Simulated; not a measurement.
MnRh:

```
CELL_PARAMETERS angstrom
3.04400 0.00000 0.00000
0.00000 3.04400 0.00000
0.00000 0.00000 3.04400
ATOMIC_POSITIONS crystal
Rh 0.50000 0.50000 0.50000
Mn 0.00000 0.00000 0.00000
```

Alike in all runs: program unnamed; functional PBEsol; potentials or basis built-in PAW; cutoff 420 eV (not typed: the program's choice for these potentials); k mesh 7 × 7 × 7; occupations fermi-dirac, width 0.05 eV.

Q: Only the start or the spin constraint differs. Which run ends lowest in energy?
A. collinear spin, program default start; fixed moment 0
B. collinear spin, ferromagnetic start of up to 0.96 μB; fixed moment 1.1
C. collinear spin, ferromagnetic start of up to 2 μB; fixed moment 2.3
D. collinear spin, ferromagnetic start of up to 5.04 μB; fixed moment 5.8
E. collinear spin, ferromagnetic start of up to 4 μB; fixed moment 4.6
F. collinear spin, ferromagnetic start of up to 2.96 μB; fixed moment 3.4

A: E.

```csv
start,free energy over the lowest (meV/atom),net moment (μB),site or absolute moments (μB),gap
"collinear spin, ferromagnetic start of up to 5.04 μB; fixed moment 5.8",445.8,5.80,Rh +1.29; Mn +4.04,-
"collinear spin, ferromagnetic start of up to 4 μB; fixed moment 4.6",0.0,4.60,Rh +0.74; Mn +3.64,-
"collinear spin, ferromagnetic start of up to 2 μB; fixed moment 2.3",228.8,2.30,Rh -0.25; Mn +2.53,-
"collinear spin, ferromagnetic start of up to 0.96 μB; fixed moment 1.1",450.8,1.10,Rh -0.31; Mn +1.42,-
"collinear spin, program default start; fixed moment 0",539.0,0.00,-,-
"collinear spin, ferromagnetic start of up to 2.96 μB; fixed moment 3.4",29.8,3.40,Rh +0.17; Mn +3.16,-
"collinear spin, ferromagnetic start of up to 6 μB; fixed moment 6.9",1416.4,6.90,Rh +1.84; Mn +4.31,-
"collinear spin, ferromagnetic start of up to 8 μB; fixed moment 9.2",5817.2,9.20,Rh +2.84; Mn +4.86,-
```

All polarised runs hold their moment fixed, so the table maps the energy against it. A still lower state may exist.

Caveats: the total moment is fixed, so each spin has its own Fermi level; the starting moments weren't kept (some runs).

Run times: 8 timed runs behind this (PBEsol single point; inputs of 2 atoms) took 0.85 to 1.8 s of wall time each (median 1.6 s), on 2 threads of Arm Neoverse V2. Launch command: `dft run input.yaml --threads 2 --pin off --max-ram 5632MiB --backend cpu --events-out ev --progress --plain --runs-dir out`. The hosts were shared with other jobs. The program was a development build.
